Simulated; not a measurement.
**SrSnO3: the gap under strain**

SrSnO3, Pm-3m, a = 4.107 Å. The structure is a Materials Project entry; whether it is the stable form wasn't checked. The program: PBE, PAW, 420 eV, Γ-centred 8×8×8 mesh on 5 atoms, Gaussian smearing 0.02 eV; no spin polarisation. Series: strain along c alone, the other axes held, atoms fixed by symmetry; x is the strain in per cent. The gap is sought over the whole zone. Symmetry holds the atoms on their sites, so the polar shifts and tilts of such a perovskite can't set in.

```tsv
x (%)	gap y (eV)
-3.0	?
-2.0	1.271
-1.0	1.141
0.0	1.018
1.0	0.888
2.0	0.764
3.0	0.646
```

Q: Fit y = E0 + c1 x + c2 x² to the other rows, give the deformation potential for this strain, and predict the missing gap.

A: Least squares on the rows shown. y = 1.015 − 0.1263 x + 0.001000 x². The deformation potential is 100 c1 = -12.63 eV per unit strain. At x = -3.0 the fit asked for gives 1.403 eV. The run gave 1.406 eV, so the fit is 0.003 eV too low, within twice the rms miss on the fitted rows (0.002 eV).

Semilocal functionals give gaps under the measured ones; changes of the gap mostly carry over better.

Cost: 7 runs of about 0.62 core-minutes in all, on Intel Xeon Platinum 8488C (Sapphire Rapids) (shared hosts).